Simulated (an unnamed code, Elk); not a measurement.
# Where the states of Sn lie

Space group Fd-3m:1 (No. 227). a = 6.491 Å, b = 6.491 Å, c = 6.491 Å, α = 90.00°, β = 90.00°, γ = 90.00°
| atom | site | symmetry | x | y | z |
| --- | --- | --- | --- | --- | --- |
| Sn | 8a | -43m | 0.5000 | 0.0000 | 0.5000 |

The runs use the primitive cell with vectors (0.000, 3.246, 3.246), (3.246, 0.000, 3.246), (3.246, 3.246, 0.000) Å, to which the k mesh refers.

The cell is COD entry 9008568, as deposited and not checked against the literature; nothing was relaxed.

Spin–orbit coupling is left out, though it moves levels of the heavy atoms by tenths of an eV or more.

All numbers below come from Elk 11.2.3 with local patches, DFT, PBE, all-electron APW+lo, Dirac cores, scalar-relativistic bands.

The runs use a Γ-centred 8×8×8 k mesh, Fermi–Dirac smearing of 0.0272 eV, R·Kmax = 8 on the mean sphere radius, lmax = 10, no spin polarisation; the unnamed code's LAPW agrees with Elk's plain run of this crystal in finding no gap (where the two part, Elk's levels and gaps are left out).

Which of the resolved shells contributes most within 0.3 eV of the Fermi level?

Sn p, with 38 % of all states there; Sn s follows with 9 %.

Tabulate the density of states.

States per eV and cell, averaged over 0.4 eV, from -9.8 to 5.9 eV, with energies (bin centres) from the Fermi level; empty bins are left out. The partial columns, the largest 5 alone, are parts inside the muffin-tin spheres by angular momentum, or the part between the spheres (interstitial), summed over atoms of an element.
| E (eV) | total | interstitial | Sn p | Sn s | Sn d | Sn f |
| --- | --- | --- | --- | --- | --- | --- |
| -9.7 | 0.57 | 0.26 | 0.01 | 0.30 | 0.00 | 0.00 |
| -9.3 | 0.84 | 0.37 | 0.02 | 0.44 | 0.00 | 0.00 |
| -8.9 | 1.13 | 0.49 | 0.04 | 0.59 | 0.01 | 0.00 |
| -8.5 | 1.03 | 0.44 | 0.04 | 0.54 | 0.01 | 0.00 |
| -8.1 | 0.78 | 0.33 | 0.04 | 0.40 | 0.01 | 0.00 |
| -7.7 | 0.29 | 0.12 | 0.02 | 0.15 | 0.00 | 0.00 |
| -7.4 | 0.11 | 0.04 | 0.01 | 0.05 | 0.00 | 0.00 |
| -7.0 | 0.52 | 0.21 | 0.04 | 0.26 | 0.01 | 0.00 |
| -6.6 | 0.90 | 0.37 | 0.09 | 0.42 | 0.01 | 0.00 |
| -6.2 | 1.06 | 0.46 | 0.13 | 0.47 | 0.01 | 0.00 |
| -5.8 | 0.75 | 0.32 | 0.10 | 0.33 | 0.01 | 0.00 |
| -5.4 | 0.49 | 0.21 | 0.07 | 0.21 | 0.01 | 0.00 |
| -5.0 | 0.36 | 0.15 | 0.05 | 0.16 | 0.01 | 0.00 |
| -4.7 | 0.28 | 0.11 | 0.04 | 0.12 | 0.00 | 0.00 |
| -4.3 | 0.21 | 0.08 | 0.03 | 0.09 | 0.00 | 0.00 |
| -3.9 | 0.16 | 0.06 | 0.03 | 0.07 | 0.00 | 0.00 |
| -3.5 | 0.35 | 0.19 | 0.10 | 0.06 | 0.00 | 0.00 |
| -3.1 | 1.32 | 0.81 | 0.44 | 0.06 | 0.01 | 0.00 |
| -2.7 | 1.57 | 0.94 | 0.55 | 0.06 | 0.02 | 0.00 |
| -2.3 | 1.83 | 1.07 | 0.69 | 0.05 | 0.02 | 0.00 |
| -2.0 | 1.83 | 1.04 | 0.72 | 0.04 | 0.02 | 0.00 |
| -1.6 | 1.63 | 0.90 | 0.68 | 0.02 | 0.03 | 0.00 |
| -1.2 | 1.25 | 0.67 | 0.54 | 0.01 | 0.02 | 0.00 |
| -0.8 | 0.63 | 0.33 | 0.28 | 0.00 | 0.02 | 0.00 |
| -0.4 | 0.26 | 0.13 | 0.12 | 0.00 | 0.01 | 0.00 |
| 0.0 | 0.06 | 0.03 | 0.03 | 0.00 | 0.00 | 0.00 |
| 0.4 | 0.07 | 0.03 | 0.01 | 0.02 | 0.00 | 0.00 |
| 0.7 | 0.38 | 0.20 | 0.08 | 0.09 | 0.01 | 0.00 |
| 1.1 | 1.32 | 0.75 | 0.27 | 0.24 | 0.05 | 0.01 |
| 1.5 | 2.05 | 1.21 | 0.43 | 0.32 | 0.08 | 0.01 |
| 1.9 | 1.58 | 0.94 | 0.34 | 0.22 | 0.07 | 0.01 |
| 2.3 | 1.11 | 0.66 | 0.27 | 0.12 | 0.05 | 0.01 |
| 2.7 | 1.11 | 0.67 | 0.29 | 0.08 | 0.05 | 0.01 |
| 3.1 | 1.71 | 1.07 | 0.45 | 0.09 | 0.10 | 0.01 |
| 3.4 | 1.72 | 1.06 | 0.46 | 0.08 | 0.10 | 0.01 |
| 3.8 | 1.37 | 0.86 | 0.38 | 0.04 | 0.09 | 0.01 |
| 4.2 | 1.69 | 1.08 | 0.44 | 0.05 | 0.11 | 0.01 |
| 4.6 | 1.56 | 0.97 | 0.42 | 0.05 | 0.10 | 0.01 |
| 5.0 | 1.13 | 0.69 | 0.33 | 0.04 | 0.07 | 0.01 |
| 5.4 | 1.57 | 0.94 | 0.47 | 0.05 | 0.09 | 0.02 |
| 5.8 | 1.49 | 0.90 | 0.44 | 0.05 | 0.08 | 0.02 |

Wall-clock times with 2 atoms in the input: unnamed code, 47 s on one thread (processor not recorded). The unnamed code was a development build.
